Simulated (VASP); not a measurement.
The system is MnSe.

```
Mn Se
1.0
     0.00000    2.72000    2.72000
     2.72000    0.00000    2.72000
     2.72000    2.72000    0.00000
Mn Se
1 1
Cartesian
  0.0000 0.0000 0.0000
  2.7200 2.7200 2.7200
```

Base run:

```yaml
Program: VASP 6.6.1
Functional: PBE
Potentials_or_basis: VASP PAW PBE potentials, release 64 (Mn_pv, Se)
Cutoff: 520 eV
k_mesh: 7 × 7 × 7
Occupations: fermi-dirac, width 0.02 eV
Spin: collinear spin, typed start
Starting_moments: "[1.0, 0.0] μB"
Fixed_moment: 1 μB
```

Its results: pressure -12.3 GPa; site moments Mn +1.01; Se -0.01 μB.

Problem. The run is repeated on the same cell with these changes: fixed moment from 1 μB to 7 μB; moments at the start from [1.0, 0.0] to [7.0, 0.0]. What comes out?

Solution. Pressure 24.3 GPa; site moments Mn +4.85; Se +0.85 μB.

Caveats: the total moment is fixed, so each spin has its own Fermi level; a cell with one magnetic atom can't hold antiferromagnetic order, which such compounds often take.

Of two timed runs behind this (PBE single point; inputs of 2 atoms), the shorter took 29 s of wall time and the longer 38 s, on one MPI rank of Intel Xeon Platinum 8488C (Sapphire Rapids). Launch command: `mpirun -np 1 vasp_std > vasp.out`. The hosts were shared with other jobs.
